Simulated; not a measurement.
# Hf3N2: convergence and cost

The task here is to estimate one member of a computed series from the others.

Computed with an electronic-structure code (DFT r2SCAN, scalar-relativistic, plane waves, PAW for the base; runs at other levels say so in their headings and inputs, unless a step's input says otherwise).

**Starting point**

Symmetry: R-3m, No. 166, trigonal system. The conventional cell has a = 3.199 Å, b = 3.199 Å, c = 23.265 Å, α = 90.00°, β = 90.00°, γ = 120.00°. Around Hf (site symmetry 3m) lie 3 N at 2.29 Å. Hf (site symmetry -3m) is surrounded by 6 N at 2.24 Å. N (site symmetry 3m) is surrounded by 6 Hf at 2.24 to 2.29 Å.

Coordinates:

```cif
data_structure
_symmetry_space_group_name_H-M 'P 1'
_symmetry_Int_Tables_number 1
_cell_length_a 7.9717
_cell_length_b 7.9717
_cell_length_c 7.9717
_cell_angle_alpha 23.148
_cell_angle_beta 23.148
_cell_angle_gamma 23.148
_cell_volume 68.72
loop_
_atom_site_label
_atom_site_type_symbol
_atom_site_fract_x
_atom_site_fract_y
_atom_site_fract_z
_atom_site_occupancy
Hf1 Hf 0.77942 0.77942 0.77942 1
Hf2 Hf 0.22058 0.22058 0.22058 1
Hf3 Hf 0.00000 0.00000 0.00000 1
N1 N 0.61192 0.61192 0.61192 1
N2 N 0.38808 0.38808 0.38808 1
```

Source of the structure: the Materials Project (structure only). It is taken as it stands there.

The first run:

input.yaml reads:

```yaml
crystal:
  lattice:
    - [1.5994260774, 0.9234290764, 7.7548432223]
    - [-1.5994260774, 0.9234290764, 7.7548432223]
    - [0.0, -1.8468581527, 7.7548432223]
  atoms:
    - { symbol: Hf, position: [0.77941866, 0.77941866, 0.77941866] }
    - { symbol: Hf, position: [0.22058134, 0.22058134, 0.22058134] }
    - { symbol: Hf, position: [0.0, 0.0, 0.0] }
    - { symbol: "N", position: [0.61191553, 0.61191553, 0.61191553] }
    - { symbol: "N", position: [0.38808447, 0.38808447, 0.38808447] }
basis:
  ecutwfc: 500
kpoints:
  mp_grid: { grid: [6, 6, 6] }
hamiltonian:
  xc: r2scan
scf:
  occupations: { method: gaussian, width: 0.1 }
output:
  forces: true
  stress: true
  eigenvalues: true
```

Launch:

```sh
$ dft run input.yaml --threads 1 --pin off --max-ram 2560MiB --backend cpu --events-out ev --progress --plain --runs-dir out
```

Among the steps run: A first look at the start; Base run on a denser mesh; Relaxing with functional LDA; Relaxation, functional: PBEsol; Relaxation, functional: PBE; Relaxing with functional r2SCAN.

One of the session's tables, all rows but one given; the rest of the session is left out.

It belongs to the step «What the functional of a full relaxation changes». 

| functional | a (Å) | c (Å) | volume (Å³/atom) |
| --- | --- | --- | --- |
| LDA | ? | ? | ? |
| PBEsol | 3.193 | 23.125 | 13.61 |
| PBE | 3.226 | 23.387 | 14.05 |
| r2SCAN | 3.209 | 23.316 | 13.86 |

**Question.** Estimate the row for LDA.

As computed: a (Å): 3.169; c (Å): 22.928; volume (Å³/atom): 13.29. In the column «a (Å)» it is the lowest.

Wall-clock times with 5 atoms in the input, where recorded: r2SCAN single point (2 runs), 34 s to 3.4 min each; PBEsol cell relaxation, 9.4 min; LDA cell relaxation, 11 min; PBE cell relaxation, 12 min; r2SCAN cell relaxation, 15 min. They ran on one thread of Intel Xeon at 2.5 GHz (Skylake/Cascade Lake). This isn't a like-for-like benchmark. The hosts were shared with other jobs. The program was a development build.
